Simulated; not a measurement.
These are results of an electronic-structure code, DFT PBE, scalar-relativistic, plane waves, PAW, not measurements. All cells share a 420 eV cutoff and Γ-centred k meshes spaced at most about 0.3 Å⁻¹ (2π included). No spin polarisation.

Each guess is relaxed in cell and atoms at zero pressure, on a coarse mesh first where it starts far from rest and then on a converged one. The steps can't lower the symmetry of the start, but it can rise. Energies are static (0 K, no zero-point motion).

This guess for PbO isn't its lowest structure:

```yaml
crystal:
  lattice:
    - [3.46024, 0.00000, 0.00000]
    - [0.00000, 3.46024, 0.00000]
    - [0.00000, 0.00000, 3.46024]
  atoms:
    - { symbol: Pb, position: [0.50000, 0.50000, 0.50000] }
    - { symbol: O, position: [0.00000, 0.00000, 0.00000] }
```

Question: What does it relax into?

Answer: Pm-3m at 20.7 Å³/atom → Pm-3m (caesium chloride type) at 16.6 Å³/atom. Conventional cell: a = 3.215 Å. Pb is surrounded by 8 O at 2.78 Å and 6 Pb at 3.22 Å; around O lie 8 Pb at 2.78 Å and 6 O at 3.22 Å.

```
CELL_PARAMETERS angstrom
3.21504 0.00000 0.00000
0.00000 3.21504 0.00000
0.00000 0.00000 3.21504
ATOMIC_POSITIONS crystal
Pb 0.50000 0.50000 0.50000
O 0.00000 0.00000 0.00000
```

Question: Compare it with the lowest PbO structure at this level.

Answer: It lies 0.51 eV/atom above the lowest of the 10 forms computed, a structure that the Crystallography Open Database (COD) lists, of the litharge type. Space group P4/nmm (No. 129), tetragonal, a = 4.056 Å, c = 5.594 Å. Around Pb lie 4 O at 2.35 Å; around O lie 4 Pb at 2.35 Å and 4 O at 2.87 Å. That form has 23.0 Å³/atom and a gap of 1.80 eV on its mesh; the guess's end has 0.17 eV. Counting O atoms around Pb (those within 1.25 times the shortest such distance or 1.15 times the sum of covalent radii; the shortest distance is added where it is long for a bond), the guess's end has Pb 8 from 2.8 Å and the lowest form has Pb 4.

Weakly bound directions are ill-defined at this level, which has no dispersion term (P4/nmm), and this can change margins and order among such cells. These runs have no spin–orbit coupling, which can matter for Pb. Kohn–Sham gaps at this level usually fall short of measured ones. The missing spin–orbit coupling can work the other way here. Some types were kept out of the candidates beforehand, so the set may lack a known form.
